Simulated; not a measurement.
**Sr3Ti2O7: the band gap up the ladder of functionals**

The task here is to estimate one member of a computed series from the others.

Program: an electronic-structure code. PAW datasets, plane waves. Computed at 0 K without zero-point motion; spin polarisation is off.

### Starting point

The cell was relaxed beforehand with r2SCAN.

The symmetry is I4/mmm (No. 139, tetragonal); conventional cell a = 3.902 Å, c = 20.343 Å, 12.91 Å³ an atom. Near Sr stand 9 O at 2.48–2.77 Å; near Sr stand 12 O at 2.76 Å; near Ti stand 6 O at 1.95–1.98 Å; near O stand 2 Ti at 1.95 Å and 4 Sr at 2.65–2.76 Å; near O stand 1 Ti at 1.95 Å and 5 Sr at 2.48–2.77 Å.

Structure file:

```cif
data_structure
_symmetry_space_group_name_H-M 'I4/mmm'
_symmetry_Int_Tables_number 139
_cell_length_a 3.9021
_cell_length_b 3.9021
_cell_length_c 20.3434
_cell_angle_alpha 90.000
_cell_angle_beta 90.000
_cell_angle_gamma 90.000
_cell_volume 309.76
loop_
_atom_site_label
_atom_site_type_symbol
_atom_site_symmetry_multiplicity
_atom_site_Wyckoff_symbol
_atom_site_fract_x
_atom_site_fract_y
_atom_site_fract_z
_atom_site_occupancy
Sr1 Sr 4 e 0.00000 0.00000 0.31568 1
Sr2 Sr 2 b 0.50000 0.50000 0.00000 1
Ti1 Ti 4 e 0.00000 0.00000 0.09756 1
O1 O 8 g 0.50000 0.00000 0.40387 1
O2 O 4 e 0.50000 0.50000 0.30645 1
O3 O 2 a 0.00000 0.00000 0.00000 1
```

Set-up of the first run:

input.yaml reads:

```yaml
crystal:
  lattice:
    - [-1.9510524685, 1.9510524685, 10.1717159577]
    - [1.9510524685, -1.9510524685, 10.1717159577]
    - [1.9510524685, 1.9510524685, -10.1717159577]
  atoms:
    - { symbol: Sr, position: [0.3156826519, 0.3156826519, 0.0] }
    - { symbol: Sr, position: [0.5, 0.5, 0.0] }
    - { symbol: Sr, position: [0.6843173481, 0.6843173481, 0.0] }
    - { symbol: Ti, position: [0.097555694, 0.097555694, 0.0] }
    - { symbol: Ti, position: [0.902444306, 0.902444306, 0.0] }
    - { symbol: O, position: [0.4038664653, 0.9038664653, 0.5] }
    - { symbol: O, position: [0.8064458336, 0.8064458336, 0.0] }
    - { symbol: O, position: [0.0, 0.0, 0.0] }
    - { symbol: O, position: [0.0961335347, 0.5961335347, 0.5] }
    - { symbol: O, position: [0.5961335347, 0.0961335347, 0.5] }
    - { symbol: O, position: [0.9038664653, 0.4038664653, 0.5] }
    - { symbol: O, position: [0.1935541664, 0.1935541664, 0.0] }
kpoints:
  mp_grid: { grid: [10, 10, 10] }
  band_path:
    path:
      - [[0.0, 0.0, 0.0], [-9.736720921874e-18, 9.736720921874e-18, 0.5], [0.25, 0.25, 0.25], [6.169276575141e-17, 0.5, -6.169276575141e-17], [0.0, 0.0, 0.0], [0.5, 0.5, -0.5], [0.2591979164003, 0.7408020835997, -0.2591979164003]]
      - [[-0.2591979164003, 0.2591979164003, 0.2591979164003], [0.0, 0.0, 0.0]]
      - [[-9.736720921874e-18, 9.736720921874e-18, 0.5], [-0.01839583280061, 0.01839583280061, 0.5]]
      - [[0.5, 0.5, -0.01839583280061], [0.5, 0.5, -0.5]]
    npoints: 10
hamiltonian:
  xc: pbe
scf:
  occupations: { method: fermi_dirac, width: 0.02 }
  n_extra_bands: 7
output:
  forces: true
  stress: true
  eigenvalues: true
```

Among the steps run: PBE band path; r2SCAN; HSE06; Single point with PBE+SOC; PBE0.

One table of the session follows, with a row left open; its other results are not shown here.

| level | gap (eV) |
| --- | --- |
| PBE | 1.97 |
| r2SCAN | ? |
| HSE06 | 3.44 |
| PBE+SOC | 1.97 |
| PBE0 | 4.18 |

**Question.** Estimate the row for r2SCAN.

As computed: gap (eV): 2.35. In the column «gap (eV)» it lies between PBE+SOC (1.97) and HSE06 (3.44).

Meshes: PBE 10×10×10, r2SCAN 10×10×10, HSE06 6×6×6, PBE+SOC 10×10×10, PBE0 6×6×6

In words: The gap runs from 1.97 eV (PBE+SOC) to 4.18 eV (PBE0). PBE reaches 57 % of the HSE06 value, and r2SCAN 68 %. PBE0 lies 0.75 eV above HSE06, which differs from it by screening the long-range exchange.

Caveats from the session: Warnings in the runs' records: stress scf threshold loose, stress exchange threshold loose.

Cost: 5 timed runs behind this (inputs of 12 atoms) needed 8.6 s to 3.7 min of wall time each (median 25 s), on one NVIDIA H100 GPU, with 2 threads of AMD EPYC 7R13 (Zen 3). Of these: PBE band structure, 8.6 s; r2SCAN single point, 15 s; HSE06 single point, 3.5 min; PBE0 single point, 3.7 min. The times give a sense of scale, and aren't a controlled comparison. The hosts were shared, so the times are rough. The program was a development build.
